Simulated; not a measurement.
# Equation of state of YTl

```cif
data_structure
_symmetry_space_group_name_H-M 'Pm-3m'
_symmetry_Int_Tables_number 221
_cell_length_a 3.7776
_cell_length_b 3.7776
_cell_length_c 3.7776
_cell_angle_alpha 90.000
_cell_angle_beta 90.000
_cell_angle_gamma 90.000
_cell_volume 53.91
loop_
_atom_site_label
_atom_site_type_symbol
_atom_site_symmetry_multiplicity
_atom_site_Wyckoff_symbol
_atom_site_fract_x
_atom_site_fract_y
_atom_site_fract_z
_atom_site_occupancy
Y1 Y 1 b 0.50000 0.50000 0.50000 1
Tl1 Tl 1 a 0.00000 0.00000 0.00000 1
```

The runs use the primitive cell with vectors (3.778, 0.000, 0.000), (0.000, 3.778, 0.000), (0.000, 0.000, 3.778) Å, to which the k mesh refers.

The cell is the one relaxed in the Materials Project (mp-11575), not relaxed further here; entries there can be hypothetical.

No spin–orbit coupling, which matters for the heavy atoms here.

Methods: DFT, r2SCAN, all-electron LAPW, scalar-relativistic; DFT, r2SCAN, PAW with the program's default frozen-core files, scalar-relativistic.

For LAPW: a Γ-centred 11×11×11 k mesh, Fermi–Dirac smearing of 0.08 eV, basis error target 0.5 meV/atom, no spin polarisation. PAW takes a cutoff of 500 eV at this cell (files made with PBE, cores remade for this functional). The runs share mesh, smearing and spin set-up. Plane-wave (PAW) pressures include the program's estimate of the Pulay term.

The cell above is scaled evenly, with fractional coordinates and shape held.

Problem. Estimate the equilibrium volume and bulk modulus that full-potential LAPW gives for this fixed shape.

Solution. V0 = 27.00 Å³/atom, B0 = 60 GPa, B0′ = 4.8, from a third-order Birch–Murnaghan fit to these pressures:
| V/V(cell) | V (Å³/atom) | P, LAPW (GPa) | P, PAW (GPa) | free energy over the lowest listed, PAW (meV/atom) |
| --- | --- | --- | --- | --- |
| 0.9405 | 25.350 | 4.44 | 4.43 | 21.4 |
| 0.9700 | 26.145 | 2.10 | 2.10 | 5.4 |
| 1.0000 | 26.954 | 0.11 | 0.10 | 0.0 |
| 1.0300 | 27.762 | -1.57 | -1.58 | 3.8 |
| 1.0600 | 28.571 | -2.99 | -2.99 | 15.5 |

PAW's V0 lies -0.01 % from the all-electron value and its B0 0.0 %. Symmetry fixes shape and coordinates here, so this is the relaxed modulus.

Timing: 10 timed runs behind this (inputs of 2 atoms) needed 16 to 71 s of wall time each (median 39 s), on one thread (processor not recorded). The program was a development build.
